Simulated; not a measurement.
Wanted: the native input for a run.

```yaml
Task: density of states
Functional: PBEsol
Potentials_or_basis: all-electron PAW datasets made for the crystal
Cutoff: 280 eV (chosen from the basis error)
k_mesh: 8 × 8 × 8
Occupations: fermi-dirac, width 0.05 eV
Spin: no spin polarisation
```

The system is BiO.

```xyz
2
Lattice="1.9999 1.1546 3.1223 -1.9999 1.1546 3.1223 0.0000 -2.3093 3.1223" Properties=species:S:1:pos:R:3 pbc="T T T"
Bi    0.0000    0.0000    0.0681
O     0.0000    0.0000    2.5078
```

The cell comes from a database or a generator and needn't be the stable form of this composition.

One way to write it, as run:

input.yaml

```yaml
crystal:
  lattice:
    - [1.9998985427, 1.154641962, 3.1223286876]
    - [-1.9998985427, 1.154641962, 3.1223286876]
    - [0.0, -2.309283924, 3.1223286876]
  atoms:
    - { symbol: Bi, position: [0.007272, 0.007272, 0.007272] }
    - { symbol: O, position: [0.267728, 0.267728, 0.267728] }
kpoints:
  mp_grid: { grid: [8, 8, 8] }
scf:
  occupations: { method: fermi_dirac, width: 0.05 }
hamiltonian:
  xc: pbesol
  pseudopotentials: { kind: all_electron, datasets: crystal }
output:
  forces: true
  stress: true
  eigenvalues: true
  dos: { projected: false, de: 0.1, e_range: [-14, 10] }
```

Potentials or basis: all-electron PAW datasets made for the crystal.

Launch:

```console
$ dft run input.yaml --threads 1 --pin off --max-ram 3072MiB --backend cpu --events-out ev --progress --plain --runs-dir out
```

Results of the run:

```json
{
 "Pressure": "-2.9 GPa",
 "Largest force": "0.035 eV/Å",
 "Band gap on the k mesh": "none (metal or under the smearing width)"
}
```

Caveat: the program warned that the printed levels may be off, so bands, gaps and densities of states are rough; spin-orbit coupling is left out, which moves the levels of the heavy elements; an odd number of electrons without spin polarisation forces a metal; a magnetic or distorted state may lie lower.

Wall time 20 s on 1 thread of Arm Neoverse V1 (shared host), peak memory 0.57 GiB.
